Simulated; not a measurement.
## Straining MgSc

Level of theory: DFT PBEsol, scalar-relativistic, plane waves, PAW. Settings: 420 eV cutoff, 12×12×12 k-mesh, Gaussian smearing of 0.10 eV, no spin polarisation.

Starting point, cell and atoms relaxed:

```
Mg Sc
1.0
     3.56312    0.00000    0.00000
     0.00000    3.56312    0.00000
     0.00000    0.00000    3.56312
Mg Sc
1 1
Direct
  0.00000 0.00000 0.00000
  0.50000 0.50000 0.50000
```

Deformation: uniaxial strain along c, with the lengths of a and b and the atoms relaxed and the angles held, all within the symmetry that the strain leaves. Energies are extrapolated to zero smearing.

```tsv
strain (%)	ΔE (meV/atom)	a (Å)	b (Å)	c (Å)
-3.0	2.2	3.605	3.605	3.456
-2.0	0.9	3.591	3.591	3.492
-1.0	0.2	3.577	3.577	3.527
+0.0	0.0	3.563	3.563	3.563
+1.0	0.2	3.549	3.549	3.599
+2.0	0.6	3.534	3.534	3.634
+3.0	1.3	3.520	3.520	3.670
```

What stiffness (1/V) d²E/dε² at zero strain does a cubic fit over all points give?

A cubic fit gives (1/V) d²E/dε² = 28 GPa at zero strain (Young's modulus along this axis, angles held).

How does the free axis a answer a small strain?

Between the innermost points its strain is -0.40 times the applied one.

Wall times with 2 atoms in the input, where recorded: PBEsol single point, 4.1 s; PBEsol cell relaxation (6 runs), 19 to 21 s each. They ran on one thread (processor not recorded). The times give a sense of scale, and aren't a controlled comparison. The program was a development build.
